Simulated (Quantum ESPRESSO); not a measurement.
## SiO2 in Quantum ESPRESSO: the effect of functional

SiO2:

```
Si O
1.0
     4.23317    0.00000    0.00000
     0.00000    4.23317    0.00000
     0.00000    0.00000    2.69349
Si O
2 4
Direct
  0.00000 0.00000 0.00000
  0.50000 0.50000 0.50000
  0.80684 0.19316 0.50000
  0.30684 0.30684 0.00000
  0.19316 0.80684 0.50000
  0.69316 0.69316 0.00000
```

The cell comes from a database or a generator and needn't be the stable form of this composition.

Alike in all runs:

| Property | Result |
| --- | --- |
| Program | Quantum ESPRESSO 7.5 |
| Task | dielectric tensor |
| Cutoff | 612 eV |
| Density cutoff | 4898 eV |
| k mesh | 4 × 4 × 8, shifted |
| Occupations | fermi-dirac, width 0.05 eV |
| Spin | no spin polarisation |

Problem. One run gave: pressure -13.5 GPa; dielectric constant 3.50 mean. Which functional did it use?
A. BLYP
B. LDA
C. WC
D. PBEsol
E. PBE

Solution. B.

```csv
functional,potentials or basis,pressure (GPa),dielectric constant (mean)
LDA,GBRV 1.5 LDA,-13.5,3.50
PBE,GBRV 1.5 PBE,0.1,3.48
PBEsol,GBRV 1.5 PBEsol,-6.4,3.51
WC,GBRV 1.5 PBE,-4.8,3.51
BLYP,GBRV 1.5 PBE,7.1,3.39
AM05,GBRV 1.5 PBE,-4.7,3.52
```

Caveats: the cell is more than 3 GPa from zero pressure, which shifts response properties (some runs); the potentials were made for another functional, which shifts forces and pressure (some runs).

Run times: 6 timed runs behind this (inputs of 6 atoms) needed 4 to 5 min of wall time each (median 4.6 min), on one thread of Intel Xeon at 2.5 GHz (Skylake/Cascade Lake). The hosts were shared with other jobs, which can slow a run.
